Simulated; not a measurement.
**Ca2Cu6P5**

Computed with an electronic-structure code (plane waves, PAW, 420 eV cutoff): PBE, scalar-relativistic, no spin polarisation, Γ-centred 8×8×8 mesh, 0.05 eV Gaussian smearing. The datasets are the program's generated set soft_2.

```yaml
crystal:
  lattice:
    - [-2.00867, 2.00867, 12.32393]
    - [2.00867, -2.00867, 12.32393]
    - [2.00867, 2.00867, -12.32393]
  atoms:
    - { symbol: Ca, position: [0.64895, 0.64895, 0.00000] }
    - { symbol: Ca, position: [0.35105, 0.35105, 0.00000] }
    - { symbol: Cu, position: [0.75000, 0.25000, 0.50000] }
    - { symbol: Cu, position: [0.94628, 0.44628, 0.50000] }
    - { symbol: Cu, position: [0.44628, 0.94628, 0.50000] }
    - { symbol: Cu, position: [0.05372, 0.55372, 0.50000] }
    - { symbol: Cu, position: [0.55372, 0.05372, 0.50000] }
    - { symbol: Cu, position: [0.25000, 0.75000, 0.50000] }
    - { symbol: P, position: [0.80244, 0.80244, 0.00000] }
    - { symbol: P, position: [0.50000, 0.50000, 0.00000] }
    - { symbol: P, position: [0.19756, 0.19756, 0.00000] }
    - { symbol: P, position: [0.89442, 0.89442, 0.00000] }
    - { symbol: P, position: [0.10558, 0.10558, 0.00000] }
```

The chain of runs began from a structure of the Materials Project database, expanded in volume; all values here are this work's own. Such entries can be computed or ordered models and not known phases.

The geometry was relaxed with PBE and stays fixed; the gap of the first row includes a band path, the others are on their meshes. A negative pressure means that the level wants a smaller cell.

```json
{"level": "PBE", "k-mesh": "8×8×8", "gap (eV)": "metal", "P (GPa)": "0.0", "rough cost (core-min)": "–"}
{"level": "PBE with spin–orbit coupling", "k-mesh": "8×8×8", "gap (eV)": "metal", "P (GPa)": "0.0", "rough cost (core-min)": "14"}
{"level": "LDA", "k-mesh": "8×8×8", "gap (eV)": "metal", "P (GPa)": "-8.2", "rough cost (core-min)": "1"}
{"level": "r²SCAN", "k-mesh": "8×8×8, 500 eV", "gap (eV)": "metal", "P (GPa)": "-2.3", "rough cost (core-min)": "2.2"}
```

Problem. What do the gap and the pressure become under PBEsol (8×8×8)?

Solution. Gap zero (metallic), pressure -4.8 GPa; cost of the order of 60 core-seconds.

**Reading the ladder.**

To first order a pressure P at this geometry moves the equilibrium volume by ΔV/V ≈ P/B0, with B0 = 98 GPa from PBE's equation of state: r²SCAN −2.26/97.5 = −2.3 %, about 14.9 Å³/atom; PBEsol −4.80/97.5 = −4.9 %, about 14.5 Å³/atom; LDA −8.19/97.5 = −8.4 %, about 14.0 Å³/atom (from 15.30). These are estimates, not relaxations, and those over 6 % overshoot where the cell shrinks, since it stiffens.

The pressures rise from LDA over PBEsol to PBE. The gradient terms favour an uneven density and so weaken the binding; PBEsol's are smaller than PBE's, and LDA has none.

The cell is a metal with an odd number of electrons, and spin polarisation wasn't tried.

Pressures are a third of the stress tensor's trace; costs are rough, on shared cores (Intel(R) Xeon(R) 6975P-C (Granite Rapids)).
